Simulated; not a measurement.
**Bands of O**

```
O
1.0
     1.42335    0.82177    3.40830
    -1.42335    0.82177    3.40830
     0.00000   -1.64354    3.40830
O
2
Direct
  0.05770 0.05770 0.05770
  0.94230 0.94230 0.94230
```

Atom numbers follow the list: O1, O2.

Conventional cell: a = 2.847 Å, b = 2.847 Å, c = 10.225 Å, α = 90.00°, β = 90.00°, γ = 120.00°. O (atom 1) has 1 O at 1.18 Å as nearest neighbours.

The geometry is COD entry 2106431, unchecked; take it as a test cell.

Solid oxygen carries moments on its molecules; these runs leave spin out.

These are results of DFT, r2SCAN, all-electron LAPW, scalar-relativistic, not measurements.

Sampling and basis: a Γ-centred 10×10×10 k mesh, Fermi–Dirac smearing of 0.02 eV, basis error target 0.5 meV/atom, no spin polarisation.

Points in fractions of the reciprocal vectors of this cell: Γ (0, 0, 0), T (0.5, 0.5, 0.5), H2 (0.795, 0.205, 0.5), H0 (0.5, -0.205, 0.205), L (0.5, 0, 0), S0 (0.353, -0.353, 0), S2 (0.647, 0, 0.353), F (0.5, 0, 0.5). The path runs Γ–T–H2–H0–L–Γ–S0–S2–F. Energies are in eV from the Fermi level; (×n) counts levels within 4 meV of each other, which need not be degenerate by symmetry.

Q: Metal or insulator at this level of theory?

A: No gap opens: metallic or semimetallic.

Q: Tabulate bands 4 to 10, counted from the lowest band of the run, along the path.

A: 
```csv
k (1/Å),point,band 4,band 5,band 6,band 7,band 8,band 9,band 10
0.00,Γ,-14.97,-9.59,-6.90,-6.90,0.57,0.57,8.84
0.18,,-15.11,-9.37,-6.91,-6.91,0.60,0.60,8.77
0.37,,-15.44,-8.84,-6.94,-6.94,0.66,0.66,8.63
0.55,,-15.80,-8.22,-6.97,-6.97,0.74,0.74,8.51
0.74,,-16.05,-7.73,-6.99,-6.99,0.81,0.81,8.54
0.92,T,-16.15,-7.55,-7.00,-7.00,0.83,0.83,8.67
1.18,,-16.07,-7.60,-7.17,-7.05,0.60,0.80,8.88
1.44,,-15.86,-7.90,-7.41,-7.21,0.06,0.68,9.42
1.70,,-15.56,-8.36,-7.53,-7.48,-0.53,0.49,10.13
1.96,,-15.26,-8.65,-7.85,-7.65,-0.92,0.23,10.84
2.22,H2,-15.02,-8.65,-8.28,-7.76,-0.98,-0.08,11.34
2.36,,-14.98,-8.61,-8.36,-7.79,-0.95,-0.14,11.40
2.50,,-14.96,-8.54,-8.45,-7.82,-0.92,-0.18,11.44
2.63,,-14.96,-8.54,-8.45,-7.82,-0.92,-0.18,11.44
2.77,,-14.98,-8.61,-8.36,-7.79,-0.95,-0.14,11.40
2.90,H0,-15.02,-8.65,-8.28,-7.76,-0.98,-0.08,11.34
3.09,,-14.91,-8.57,-8.52,-7.81,-0.82,-0.29,11.49
3.27,,-14.85,-8.83,-8.38,-7.75,-0.55,-0.48,11.51
3.45,,-14.82,-9.04,-8.34,-7.56,-0.64,-0.26,11.47
3.63,,-14.81,-9.17,-8.35,-7.37,-0.73,-0.02,11.42
3.81,L,-14.81,-9.21,-8.36,-7.29,-0.76,0.06,11.40
4.07,,-14.83,-9.20,-8.28,-7.25,-0.65,0.11,11.33
4.34,,-14.87,-9.24,-7.99,-7.16,-0.35,0.24,10.89
4.60,,-14.92,-9.38,-7.52,-7.04,0.06,0.39,10.00
4.86,,-14.96,-9.53,-7.08,-6.94,0.43,0.52,9.17
5.12,Γ,-14.97,-9.59,-6.90,-6.90,0.57,0.57,8.84
5.43,,-14.93,-9.53,-7.14,-6.97,0.34,0.51,9.34
5.74,,-14.84,-9.42,-7.62,-7.19,-0.18,0.32,10.53
6.06,,-14.78,-9.29,-7.90,-7.55,-0.57,-0.02,11.88
6.37,,-14.82,-9.03,-8.03,-7.91,-0.58,-0.46,11.88
6.68,S0,-14.96,-8.50,-8.49,-7.82,-0.91,-0.18,11.44
6.81,,-14.94,-8.54,-8.48,-7.82,-0.89,-0.22,11.46
6.93,,-14.94,-8.56,-8.48,-7.80,-0.88,-0.23,11.46
7.06,,-14.94,-8.56,-8.48,-7.80,-0.88,-0.23,11.46
7.18,,-14.94,-8.54,-8.48,-7.82,-0.89,-0.22,11.46
7.31,S2,-14.96,-8.50,-8.49,-7.82,-0.91,-0.18,11.44
7.44,,-15.02,-8.67,-8.22,-7.79,-1.07,0.04,11.28
7.57,,-15.08,-8.81,-7.95,-7.77,-1.21,0.26,11.14
7.70,,-15.13,-8.92,-7.77,-7.70,-1.31,0.45,11.03
7.83,,-15.16,-8.98,-7.75,-7.56,-1.37,0.58,10.96
7.96,F,-15.17,-9.00,-7.75,-7.50,-1.39,0.62,10.93
```

Time and hardware: the run behind this (2 atoms in its input) took 16 s on one thread of AMD EPYC 9R45 (Zen 5), with a peak memory of 0.7 GiB. Launch command: `dft run input.yaml --threads 1 --pin off --max-ram 2048MiB --backend cpu --events-out ev --progress --plain --runs-dir out`. The host was shared, and the program was a development build.
